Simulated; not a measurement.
**LaGe (Cmcm): from the first guess to the electronic structure**

Task: find the zero-pressure cell of LaGe (Cmcm) and describe its electrons.

Program: an electronic-structure code. Level of theory: DFT r²SCAN, scalar-relativistic, plane waves, PAW (the target; the first runs use scalar-relativistic PBE). These are calculated values, not measurements.

**1. The system as given**

It takes space group Cmcm (No. 63, orthorhombic). Conventional cell: a = 4.574 Å, b = 13.812 Å, c = 6.767 Å, α = 90.00°, β = 90.00°, γ = 90.00°. La (site symmetry m2m) has 8 Ge at 3.16 to 3.32 Å as nearest neighbours. La (site symmetry m2m) is surrounded by 6 Ge at 3.17 to 3.20 Å. Ge (site symmetry m) is surrounded by 2 Ge at 2.63 to 2.81 Å.

As a file:

```
La Ge
1.0
     2.28707   -6.90587    0.00000
     2.28707    6.90587    0.00000
     0.00000    0.00000    6.76741
La Ge
4 4
Direct
  0.95173 0.04827 0.75000
  0.04827 0.95173 0.25000
  0.77435 0.22565 0.25000
  0.22565 0.77435 0.75000
  0.59794 0.40206 0.55572
  0.40206 0.59794 0.05572
  0.40206 0.59794 0.44428
  0.59794 0.40206 0.94428
```

**2. Relaxing cell and atoms (PBE, 6×6×4 mesh)**

Input file input.yaml:

```yaml
crystal:
  lattice:
    - [2.2870731453, -6.9058672776, 0.0]
    - [2.2870731453, 6.9058672776, 0.0]
    - [0.0, 0.0, 6.7674088025]
  atoms:
    - { symbol: La, position: [0.95173, 0.04827, 0.75] }
    - { symbol: La, position: [0.04827, 0.95173, 0.25] }
    - { symbol: La, position: [0.77435, 0.22565, 0.25] }
    - { symbol: La, position: [0.22565, 0.77435, 0.75] }
    - { symbol: Ge, position: [0.59794, 0.40206, 0.55572] }
    - { symbol: Ge, position: [0.40206, 0.59794, 0.05572] }
    - { symbol: Ge, position: [0.40206, 0.59794, 0.44428] }
    - { symbol: Ge, position: [0.59794, 0.40206, 0.94428] }
basis:
  ecutwfc: 420
  ecutrho_ratio: 4
kpoints:
  mp_grid: { grid: [6, 6, 4] }
hamiltonian:
  xc: pbe
scf:
  occupations: { method: gaussian, width: 0.05 }
output:
  forces: true
  stress: true
  eigenvalues: true
relax:
  f_tol: 0.03
  max_steps: 60
  cell: { stress_tol: 0.3 }
```

The run is started by

```sh
> dft run input.yaml --threads 4 --pin off --max-ram 8192MiB --backend cpu --events-out ev --progress --plain --runs-dir out
```

The program printed (excerpt; [...] marks lines left out):

```text
Warning: RAYON_NUM_THREADS=4 ignored (pool sized by the plan → 4); use --threads N
[...]
Pseudopotentials: kind: paw
Pseudopotential: La, paw, valence charge 11, recommended cutoff 420 eV (normal), La.paw
Pseudopotential: Ge, paw, valence charge 14, recommended cutoff 420 eV (normal), Ge.paw
Functional definition: PBE
[...]
Crystal: 8 atoms, lattice volume = 213.772 Å³
Basis set: ecut = 420 eV, 4175 PW (Γ), exchange–correlation on 100×100×96 points (8 copies of the dense FFT grid, shifted against one another)
Bands: 60, of which v1, the nominal top of the filled ones, is band 50 counted from 1 (49 counted from 0)
Symmetry: 8 space group operations
Space group: Cmcm (ITA 63), of the structure as read, at distance tolerance 6.0e-5 Å
k-points: 39 of 144
[...]
SCF iter   1: F=—  HF=-42187.144548 eV  |F-HF|=—  |Δ(HF+E_count)|=         —  Δρ=3.16e-3  dr2=7.60e-2  ethr=1.77e-3  ⟨swp⟩=6.5  Hψ=9308  notcnv=0
[...]
relax step   1: F+E_penalty+E_count = -42187.13135335 eV  Δ(F+E_penalty+E_count) = +0.000e0 eV  max|allowed force component| = 7.799e-2 eV/Å  Δτ_max = 0.0000 Å  P = +0.665 GPa  Ω = 213.772 Å³  (7 SCF iters, dr2 threshold 1.00e-7 eV, accepted)
[...]
  atom   5  Ge    -0.00000000    -0.00961858    -0.00496197
  atom   6  Ge    -0.00000000     0.00961858    -0.00496197
  atom   7  Ge     0.00000000     0.00961858     0.00496197
  atom   8  Ge     0.00000000    -0.00961858     0.00496197
[...]
--- Stress (GPa, compression-positive) ---
       -0.049864       0.000000      -0.000000
        0.000000      -0.005580      -0.000000
       -0.000000      -0.000000       0.012392
  P = ⅓ Tr σ = -0.0144 GPa (-0.144 kbar)
--- Band table (eV; the first three rows and the last of 39) ---
[...]
--- Relaxed structure (3 steps of the walk, 3 accepted, 1 SCFs on fresh bases) ---
  F+E_penalty+E_count = -42187.13918031 eV   max|allowed force component| = 9.619e-3 eV/Å   (the final SCF, on the basis selected at the relaxed cell)
  cell:  # Å, volume = 216.1102 Å³
    - [2.296888581610509, -6.938395987929205, -7.859392377030828e-19]
    - [2.296888581610509, 6.938395987929205, -7.859392377030867e-19]
    - [-2.325580240576137e-18, -1.907307518508173e-33, 6.780259030067637]
  atoms:
    - { symbol: La, position: [0.9527840008322275, 0.04721599916777253, 0.7500000000000001] }
    - { symbol: La, position: [0.04721599916777253, 0.9527840008322275, 0.25] }
    - { symbol: La, position: [0.7743755966634978, 0.22562440333650224, 0.25] }
    - { symbol: La, position: [0.22562440333650224, 0.7743755966634978, 0.7500000000000001] }
    - { symbol: Ge, position: [0.5987264665446659, 0.4012735334553341, 0.5542987414645876] }
    - { symbol: Ge, position: [0.4012735334553341, 0.5987264665446659, 0.054298741464587554] }
    - { symbol: Ge, position: [0.4012735334553341, 0.5987264665446659, 0.44570125853541254] }
    - { symbol: Ge, position: [0.5987264665446659, 0.4012735334553341, 0.9457012585354126] }
```

Run time: 44 s. Hardware: 4 threads of Arm Neoverse V1, shared host; peak memory 0.97 GiB.

The steps of the relaxation:

```tsv
step	energy from step 1 (meV/atom)	largest force component (eV/Å)	pressure (GPa)	volume (Å³/atom)
1	0.0	0.078	0.66	26.721
2	-0.6	0.040	-0.35	27.153
3	-1.0	0.010	-0.01	27.014
4	-1.0	0.010	-0.01	27.014
```

Step 1 is the start. Step 4 repeats the geometry before it on a plane-wave basis chosen anew for the final cell, which leaves the energy as it was. The run keeps the 8 symmetry operations that it found, so it can't reach a distortion that breaks them.

Result: volume 27.014 Å³/atom, pressure -0.01 GPa, no gap.

**3. First run at r²SCAN**

Input file input.yaml:

```yaml
crystal:
  lattice:
    - [2.2968885816, -6.9383959879, 0.0]
    - [2.2968885816, 6.9383959879, 0.0]
    - [0.0, 0.0, 6.7802590301]
  atoms:
    - { symbol: La, position: [0.9527840008, 0.0472159992, 0.75] }
    - { symbol: La, position: [0.0472159992, 0.9527840008, 0.25] }
    - { symbol: La, position: [0.7743755967, 0.2256244033, 0.25] }
    - { symbol: La, position: [0.2256244033, 0.7743755967, 0.75] }
    - { symbol: Ge, position: [0.5987264665, 0.4012735335, 0.5542987415] }
    - { symbol: Ge, position: [0.4012735335, 0.5987264665, 0.0542987415] }
    - { symbol: Ge, position: [0.4012735335, 0.5987264665, 0.4457012585] }
    - { symbol: Ge, position: [0.5987264665, 0.4012735335, 0.9457012585] }
basis:
  ecutwfc: 500
  ecutrho_ratio: 4
kpoints:
  mp_grid: { grid: [8, 8, 4] }
hamiltonian:
  xc: r2scan
scf:
  occupations: { method: gaussian, width: 0.05 }
output:
  forces: true
  stress: true
  eigenvalues: true
relax:
  f_tol: 0.02
  max_steps: 40
  cell: { stress_tol: 0.2, fix: [volume] }
```

The run is started by

```sh
> dft run input.yaml --threads 4 --pin off --max-ram 8192MiB --backend cpu --events-out ev --progress --plain --runs-dir out
```

The program printed (excerpt; [...] marks lines left out):

```text
Warning: RAYON_NUM_THREADS=4 ignored (pool sized by the plan → 4); use --threads N
[...]
[... 1 set-up line as earlier in the session ...]
Pseudopotential: La, paw, valence charge 11, recommended cutoff 500 eV (meta_gga), La.paw
Pseudopotential: Ge, paw, valence charge 14, recommended cutoff 500 eV (meta_gga), Ge.paw
Functional definition: r2SCAN
[...]
Crystal: 8 atoms, lattice volume = 216.110 Å³
Basis set: ecut = 500 eV, 5513 PW (Γ), exchange–correlation on 216×216×200 points (64 copies of the dense FFT grid, shifted against one another)
Bands: 60, of which v1, the nominal top of the filled ones, is band 50 counted from 1 (49 counted from 0)
[... 2 set-up lines as earlier in the session ...]
k-points: 63 of 256
[...]
  F+E_penalty+E_count = -42277.86926392 eV   max|allowed force component| = 9.806e-3 eV/Å   (the final SCF, on the basis selected at the relaxed cell)
  cell:  # Å, volume = 216.1102 Å³
    - [2.293723700287386, -6.979064820320556, 0.0]
    - [2.293723700287386, 6.979064820320556, 0.0]
    - [0.0, 0.0, 6.750049579926291]
  atoms:
    - { symbol: La, position: [0.9536960166050308, 0.04630398339496922, 0.7499999999999999] }
    - { symbol: La, position: [0.04630398339496922, 0.9536960166050308, 0.24999999999999997] }
    - { symbol: La, position: [0.7737432260276317, 0.22625677397236832, 0.24999999999999997] }
    - { symbol: La, position: [0.22625677397236832, 0.7737432260276317, 0.7499999999999999] }
    - { symbol: Ge, position: [0.599605224756578, 0.400394775243422, 0.5570524066035805] }
    - { symbol: Ge, position: [0.400394775243422, 0.599605224756578, 0.057052406603580456] }
    - { symbol: Ge, position: [0.400394775243422, 0.599605224756578, 0.4429475933964194] }
    - { symbol: Ge, position: [0.599605224756578, 0.400394775243422, 0.9429475933964194] }
```

Wall time 2.7 min (4 threads of Arm Neoverse V1, shared host); peak memory 1.7 GiB.

Relaxation path:

```tsv
step	energy from step 1 (meV/atom)	largest force component (eV/Å)	pressure (GPa)	volume (Å³/atom)
1	0.0	0.112	-0.22	27.014
2	-0.4	0.046	-0.17	27.014
3	-0.7	0.017	-0.16	27.014
4	-0.8	0.010	-0.12	27.014
5	-0.8	0.010	-0.12	27.014
```

Step 1 is the start. Step 5 repeats the geometry before it on a plane-wave basis chosen anew for the final cell, which leaves the energy as it was.

In short: volume 27.014 Å³/atom, pressure -0.12 GPa, metallic.

**4. Stepping to 26.906 Å³/atom, shape and atoms relaxed**

Input file input.yaml:

```yaml
crystal:
  lattice:
    - [2.2906613152, -6.9697469657, 0.0]
    - [2.2906613152, 6.9697469657, 0.0]
    - [0.0, 0.0, 6.741037487]
  atoms:
    - { symbol: La, position: [0.9536960166, 0.0463039834, 0.75] }
    - { symbol: La, position: [0.0463039834, 0.9536960166, 0.25] }
    - { symbol: La, position: [0.773743226, 0.226256774, 0.25] }
    - { symbol: La, position: [0.226256774, 0.773743226, 0.75] }
    - { symbol: Ge, position: [0.5996052248, 0.4003947752, 0.5570524066] }
    - { symbol: Ge, position: [0.4003947752, 0.5996052248, 0.0570524066] }
    - { symbol: Ge, position: [0.4003947752, 0.5996052248, 0.4429475934] }
    - { symbol: Ge, position: [0.5996052248, 0.4003947752, 0.9429475934] }
basis:
  ecutwfc: 500
  ecutrho_ratio: 4
kpoints:
  mp_grid: { grid: [8, 8, 4] }
hamiltonian:
  xc: r2scan
scf:
  occupations: { method: gaussian, width: 0.05 }
output:
  forces: true
  stress: true
  eigenvalues: true
relax:
  f_tol: 0.01
  max_steps: 40
  cell: { stress_tol: 0.1, fix: [volume] }
```

The run is started by

```sh
> dft run input.yaml --threads 4 --pin off --max-ram 8192MiB --backend cpu --events-out ev --progress --plain --runs-dir out
```

The program printed (excerpt; [...] marks lines left out):

```text
Warning: RAYON_NUM_THREADS=4 ignored (pool sized by the plan → 4); use --threads N
[...]
[... 4 set-up lines as earlier in the session ...]
[...]
Crystal: 8 atoms, lattice volume = 215.246 Å³
Basis set: ecut = 500 eV, 5477 PW (Γ), exchange–correlation on 216×216×200 points (64 copies of the dense FFT grid, shifted against one another)
Bands: 60, of which v1, the nominal top of the filled ones, is band 50 counted from 1 (49 counted from 0)
[... 2 set-up lines as earlier in the session ...]
k-points: 63 of 256
[...]
--- Relaxed structure (2 steps of the walk, 2 accepted, 1 SCFs on fresh bases) ---
  F+E_penalty+E_count = -42277.86927079 eV   max|allowed force component| = 8.571e-3 eV/Å   (the final SCF, on the basis selected at the relaxed cell)
  cell:  # Å, volume = 215.2458 Å³
    - [2.2895161340589483, -6.969566822953969, 0.0]
    - [2.2895161340589483, 6.969566822953969, 0.0]
    - [0.0, 0.0, 6.744583574489955]
  atoms:
    - { symbol: La, position: [0.9537566277768299, 0.0462433722231701, 0.75] }
    - { symbol: La, position: [0.0462433722231701, 0.9537566277768299, 0.25] }
    - { symbol: La, position: [0.7733723205633546, 0.2266276794366454, 0.25] }
    - { symbol: La, position: [0.2266276794366454, 0.7733723205633546, 0.75] }
    - { symbol: Ge, position: [0.5997498036618265, 0.40025019633817344, 0.5570253542256437] }
    - { symbol: Ge, position: [0.40025019633817344, 0.5997498036618265, 0.05702535422564367] }
    - { symbol: Ge, position: [0.40025019633817344, 0.5997498036618265, 0.44297464577435636] }
    - { symbol: Ge, position: [0.5997498036618265, 0.40025019633817344, 0.9429746457743564] }
```

It took 96 s on 4 threads of Arm Neoverse V1, shared host; peak memory 1.7 GiB.

The steps of the relaxation:

```tsv
step	energy from step 1 (meV/atom)	largest force component (eV/Å)	pressure (GPa)	volume (Å³/atom)
1	0.0	0.017	0.16	26.906
2	0.0	0.009	0.14	26.906
3	0.0	0.009	0.14	26.906
```

Step 1 is the start. Step 3 repeats the geometry before it on a plane-wave basis chosen anew for the final cell, which leaves the energy as it was.

Read off: volume 26.906 Å³/atom, pressure 0.14 GPa, no gap.

**5. Stepping to 26.964 Å³/atom, shape and atoms relaxed**

Input file input.yaml:

```yaml
crystal:
  lattice:
    - [2.2911722702, -6.9746083038, 0.0]
    - [2.2911722702, 6.9746083038, 0.0]
    - [0.0, 0.0, 6.7494623123]
  atoms:
    - { symbol: La, position: [0.9537566278, 0.0462433722, 0.75] }
    - { symbol: La, position: [0.0462433722, 0.9537566278, 0.25] }
    - { symbol: La, position: [0.7733723206, 0.2266276794, 0.25] }
    - { symbol: La, position: [0.2266276794, 0.7733723206, 0.75] }
    - { symbol: Ge, position: [0.5997498037, 0.4002501963, 0.5570253542] }
    - { symbol: Ge, position: [0.4002501963, 0.5997498037, 0.0570253542] }
    - { symbol: Ge, position: [0.4002501963, 0.5997498037, 0.4429746458] }
    - { symbol: Ge, position: [0.5997498037, 0.4002501963, 0.9429746458] }
basis:
  ecutwfc: 500
  ecutrho_ratio: 4
kpoints:
  mp_grid: { grid: [8, 8, 4] }
hamiltonian:
  xc: r2scan
scf:
  occupations: { method: gaussian, width: 0.05 }
output:
  forces: true
  stress: true
  eigenvalues: true
relax:
  f_tol: 0.01
  max_steps: 40
  cell: { stress_tol: 0.1, fix: [volume] }
```

The run is started by

```sh
> dft run input.yaml --threads 4 --pin off --max-ram 8192MiB --backend cpu --events-out ev --progress --plain --runs-dir out
```

The program printed (excerpt; [...] marks lines left out):

```text
Warning: RAYON_NUM_THREADS=4 ignored (pool sized by the plan → 4); use --threads N
[...]
[... 4 set-up lines as earlier in the session ...]
[...]
Crystal: 8 atoms, lattice volume = 215.713 Å³
Basis set: ecut = 500 eV, 5493 PW (Γ), exchange–correlation on 216×216×200 points (64 copies of the dense FFT grid, shifted against one another)
Bands: 60, of which v1, the nominal top of the filled ones, is band 50 counted from 1 (49 counted from 0)
[... 2 set-up lines as earlier in the session ...]
k-points: 63 of 256
[...]
--- Relaxed structure (2 steps of the walk, 2 accepted, 1 SCFs on fresh bases) ---
  F+E_penalty+E_count = -42277.86952565 eV   max|allowed force component| = 8.822e-3 eV/Å   (the final SCF, on the basis selected at the relaxed cell)
  cell:  # Å, volume = 215.7132 Å³
    - [2.290618432029742, -6.979194714256767, 0.0]
    - [2.290618432029742, 6.979194714256767, 0.0]
    - [0.0, 0.0, 6.746657720810981]
  atoms:
    - { symbol: La, position: [0.9539267849328382, 0.046073215067162, 0.7500000000000001] }
    - { symbol: La, position: [0.046073215067162, 0.9539267849328382, 0.25] }
    - { symbol: La, position: [0.773611252426585, 0.22638874757341515, 0.25] }
    - { symbol: La, position: [0.22638874757341515, 0.773611252426585, 0.7500000000000001] }
    - { symbol: Ge, position: [0.5998140012594685, 0.40018599874053173, 0.5569351027560568] }
    - { symbol: Ge, position: [0.40018599874053173, 0.5998140012594685, 0.05693510275605686] }
    - { symbol: Ge, position: [0.40018599874053173, 0.5998140012594685, 0.44306489724394316] }
    - { symbol: Ge, position: [0.5998140012594685, 0.40018599874053173, 0.9430648972439432] }
```

Run time: 96 s. Hardware: 4 threads of Arm Neoverse V1, shared host; peak memory 1.7 GiB.

How the relaxation went:

```tsv
step	energy from step 1 (meV/atom)	largest force component (eV/Å)	pressure (GPa)	volume (Å³/atom)
1	0.0	0.014	-0.01	26.964
2	0.0	0.009	0.02	26.964
3	0.0	0.009	0.02	26.964
```

Step 1 is the start. Step 3 repeats the geometry before it on a plane-wave basis chosen anew for the final cell, which leaves the energy as it was.

In short: volume 26.964 Å³/atom, pressure 0.02 GPa, no gap.

**6. The way to zero pressure**

```tsv
step	level	mesh	relaxed	volume (Å³/atom)	pressure (GPa)
2	PBE	6×6×4	all	27.014	-0.01
3	r²SCAN	8×8×4	shape, atoms	27.014	-0.12
4	r²SCAN	8×8×4	shape, atoms	26.906	0.14
5	r²SCAN	8×8×4	shape, atoms	26.964	0.02
```

The cell before and after:

| cell as typed | before | after | change |
| --- | --- | --- | --- |
| a (Å) | 7.275 | 7.345 | +1.0 % |
| b (Å) | 7.275 | 7.345 | +1.0 % |
| c (Å) | 6.767 | 6.747 | -0.3 % |
| γ (°) | 143.35 | 143.66 | +0.31° |
| volume (Å³/atom) | 26.721 | 26.964 | +0.9 % |
| shortest distance (Å) | 2.630 | 2.605 | -0.9 % |
| space group | Cmcm | Cmcm | same |

(Part 1 of 2 ends here.)
